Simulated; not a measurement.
## RbIO3: moving I off its site

RbIO3, R3m, a = 6.375 Å, c = 7.866 Å (as given, not relaxed at this level: -2.1 GPa, forces to 0.42 eV/Å). The structure is a Materials Project entry; whether it is the stable form wasn't checked. The program: LDA, PAW, 420 eV, Γ-centred 6×6×6 mesh on 5 atoms, Gaussian smearing 0.05 eV; no spin polarisation.

```xyz
5
Lattice="3.1877 1.8404 2.6221 -3.1877 1.8404 2.6221 0.0000 -3.6809 2.6221" Properties=species:S:1:pos:R:3 pbc="T T T"
Rb    0.0000    0.0000    4.0562
I     0.0000    0.0000    0.0083
O    -1.8024    1.0406    1.7699
O     0.0000   -2.0812    1.7699
O     1.8024    1.0406    1.7699
```

Atom 2 (I) moves by x along the unit vector (0.707, 0.707, 0.000), with its periodic images; all else is held. y is the free energy of the cell over the start, F the force along the path summed over the moved atoms.

| x (Å) | y (meV) | F (eV/Å) |
| --- | --- | --- |
| -0.3000 | 2037.0 | 15.67 |
| -0.2250 | 1063.5 | 10.48 |
| -0.1500 | 440.9 | 6.27 |
| -0.0750 | ? | ? |
| 0.0000 | 0.0 | 0.00 |
| 0.0750 | 92.1 | -2.39 |
| 0.1500 | 349.8 | -4.43 |
| 0.2250 | 750.0 | -6.20 |
| 0.2625 | 997.4 | -6.99 |
| 0.3000 | 1273.4 | -7.73 |

Q: Fit y = c2 x² + c3 x³ + c4 x⁴ to the energies of the other rows, give the force constant, and predict energy and force of the missing row.

A: Least squares on the rows shown. y = 17310 x² − 14058 x³ + 12049 x⁴. The force constant is 2 c2 = 34.6 eV/Å², for the cell as given, at -2.1 GPa (for all images moving together, not for a lone atom). The force −dy/dx at the missing row is 2.85 eV/Å (computed 2.84). At x = -0.0750 the fit asked for gives 103.7 meV. The run gave 103.3 meV, so the fit is 0.4 meV too high, within the rms miss on the fitted rows (2.3 meV).

Time and hardware: 10 of the runs behind this (LDA single point; inputs of 5 atoms) took 2.4 to 8.4 s of wall time each (median 8.2 s), on one thread (processor not recorded). The program was a development build.
